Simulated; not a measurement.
Crystal: AgAu.

```
Au Ag
1.0
     2.93517    0.00000    0.00000
    -1.46758    2.54193    0.00000
     0.00000    0.00000    4.69691
Au Ag
1 1
Cartesian
  1.4676 0.8473 0.0000
  0.0000 0.0000 2.3485
```

The cell comes from a database or a generator and needn't be the stable form of this composition.

Base run:

* Program: an electronic-structure code
* Functional: PBEsol
* Potentials or basis: built-in PAW
* Cutoff: 420 eV
* Density cutoff: 1680 eV
* k mesh: 10 × 10 × 6
* Occupations: fermi-dirac, width 0.05 eV
* Spin: spin-orbit coupling, no magnetisation

Its results: band gap on the k mesh none (metal or under the smearing width); pressure -5.8 GPa.

Problem. After a change of settings the same cell gave: band gap on the k mesh none (metal or under the smearing width); pressure -4.9 GPa. Which change was it?
A. functional from PBEsol to r2SCAN; cutoff from 420 eV to 500 eV; density cutoff from 1680 eV to 2000 eV; spin from spin-orbit coupling, no magnetisation to no spin polarisation; potential files from those of the base run to others of the same set
B. functional from PBEsol to r2SCAN; cutoff from 420 eV to 500 eV; density cutoff from 1680 eV to 2000 eV
C. spin from spin-orbit coupling, no magnetisation to no spin polarisation; potential files from those of the base run to others of the same set

Solution. C.

Caveats: the PAW data sets come from PBE, with cores solved anew for the run's functional, which leaves a small shift of forces and pressure.

Not every run made on this cell is shown here.

Wall time of the runs with 2 atoms in the input: PBEsol band structure, 7.8 s; r2SCAN band structure, 12 s; PBEsol band structure with spin-orbit coupling, 13 s; r2SCAN band structure with spin-orbit coupling, 47 s. They ran on 2 threads of Arm Neoverse V1 or Intel Xeon 6975P-C (Granite Rapids). This isn't a like-for-like benchmark. The hosts were shared, and the program was a development build.
